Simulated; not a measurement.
Ti2Ag:

```
CELL_PARAMETERS angstrom
-1.47266 1.47266 5.91196
1.47266 -1.47266 5.91196
1.47266 1.47266 -5.91196
ATOMIC_POSITIONS crystal
Ag 0.00000 0.00000 0.00000
Ti 0.67151 0.67151 0.00000
Ti 0.32849 0.32849 0.00000
```

The cell comes from a database or a generator and needn't be the stable form of this composition.

Base run:

```yaml
Program: an electronic-structure code
Functional: PBEsol
Potentials_or_basis: all-electron LAPW, scalar-relativistic
Cutoff: 218 eV
Density_cutoff: 872 eV
Basis_error_allowed: 0.002 eV/atom
k_mesh: 13 × 13 × 13
Occupations: fermi-dirac, width 0.05 eV
Spin: no spin polarisation
```

Its results: pressure -3.4 GPa.

**Question.** The run is repeated on the same cell with these changes: functional from PBEsol to LDA. What comes out?

**Answer.** Pressure -7.7 GPa.

LDA binds more tightly than PBEsol, so the same cell stands under less pressure.

Not every run made on this cell is shown here.

Wall-clock times with 3 atoms in the input: LDA band structure, 30 s; PBEsol band structure, 30 s. They ran on 2 threads of Arm Neoverse V2. The times give a sense of scale, and aren't a controlled comparison. The hosts were shared, so the times are rough. The program was a development build.
